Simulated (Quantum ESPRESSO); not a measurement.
# HgS under changes of volume

One of the cells (23.549 Å³/atom); the others are scaled copies at fixed shape and fractional positions:

```
CELL_PARAMETERS angstrom
4.14500 0.00000 0.00000
-2.07250 3.58968 0.00000
0.00000 0.00000 9.49600
ATOMIC_POSITIONS crystal
Hg 0.28020 0.28020 0.00000
Hg 0.00000 0.71980 0.33333
Hg 0.71980 0.00000 0.66667
S 0.51110 0.51110 0.50000
S 0.00000 0.48890 0.83333
S 0.48890 0.00000 0.16667
```

Measurements of this composition are mostly on another form, of space group No. 152.

```yaml
Program: Quantum ESPRESSO 7.5
Functional: PBEsol
Potentials_or_basis: GBRV 1.5 PBEsol
Cutoff: 612 eV
Density_cutoff: 4898 eV
k_mesh: 8 × 8 × 3
Occupations: fermi-dirac, width 0.05 eV
Spin: no spin polarisation
```

```tsv
volume (Å³/atom)	energy over the lowest point (meV/atom)	pressure (GPa)	gap on the mesh (eV)
22.136	26.11	5.6	1.55
22.607	12.44	3.7	1.48
23.078	3.93	2.1	1.42
23.549	0.00	0.6	1.36
24.020	0.13	-0.7	1.31
24.491	3.86	-1.8	1.25
24.962	?	?	?
```

Q: What does the run at 24.962 Å³/atom give?

A: Energy over the lowest point 10.79 meV/atom; pressure -2.9 GPa; gap on the mesh 1.21 eV.

Worked out: A Birch-Murnaghan fit of order 3 (a polynomial in V^(-2/3)) to the other rows has its minimum at 23.77 Å³/atom with B0 = V·E''(V) = 66 GPa and B' = 5.0 at fixed shape and positions, which overstates the stiffness. It gives 10.79 meV/atom at 24.962 Å³/atom, against the run's 10.79, and -dE/dV = -2.9 GPa, against -2.9. A straight line through the other rows of the gap, of slope -2.93 eV per unit of ln V, extrapolates to 1.19 eV, against the run's 1.21.

Energies are extrapolated to zero smearing.

Caveats: spin-orbit coupling is left out, which moves the levels of the heavy elements; an odd mesh through Γ misses points on the zone boundary, where band edges often lie.

Time and hardware: 7 timed runs behind this (PBEsol single point; inputs of 6 atoms) took 55 to 62 s of wall time each (median 57 s), on 2 MPI ranks of Intel Xeon Platinum 8488C (Sapphire Rapids). Launch command: `OMP_NUM_THREADS=1 mpirun -n 2 pw.x -nk 2 -in pw.in > pw.out`. The hosts were shared with other jobs.
